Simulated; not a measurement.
## FeB (Cmcm) at 2 levels of theory

One geometry, relaxed with PBE; plane waves with PAW potentials, scalar-relativistic. Collinear spin, ending at 2.8 μB a primitive cell. Gaps are the least over mesh and band path; pressure is positive in compression.

```cif
data_structure
_symmetry_space_group_name_H-M 'Cmcm'
_symmetry_Int_Tables_number 63
_cell_length_a 2.8915
_cell_length_b 7.5183
_cell_length_c 2.9463
_cell_angle_alpha 90.000
_cell_angle_beta 90.000
_cell_angle_gamma 90.000
_cell_volume 64.05
loop_
_atom_site_label
_atom_site_type_symbol
_atom_site_symmetry_multiplicity
_atom_site_Wyckoff_symbol
_atom_site_fract_x
_atom_site_fract_y
_atom_site_fract_z
_atom_site_occupancy
Fe1 Fe 4 c 0.50000 0.64277 0.75000 1
B1 B 4 c 0.50000 0.93061 0.75000 1
```

```
level  cutoff (eV)    k mesh  gap (eV)  pressure (GPa)  largest moment (μB)
  PBE          420  16×16×16         0             0.0                 1.40
```

Q: What comes out on the same cell with LDA?

A:
| level | cutoff (eV) | k mesh | gap (eV) | pressure (GPa) | largest moment (μB) |
| --- | --- | --- | --- | --- | --- |
| LDA | 420 | 16×16×16 | 0 | -17.8 | 1.23 |

It was relaxed from a Materials Project cell.

Timing: 3 of the runs behind this (inputs of 4 atoms) needed 2.6 to 8 min of wall time each, on one thread of Intel Xeon Platinum 8488C (Sapphire Rapids). For example: LDA single point, 3.2 min; PBE cell relaxation, 8 min. The times give a sense of scale, and aren't a controlled comparison. The hosts were shared, so the times are rough. The program was a development build.
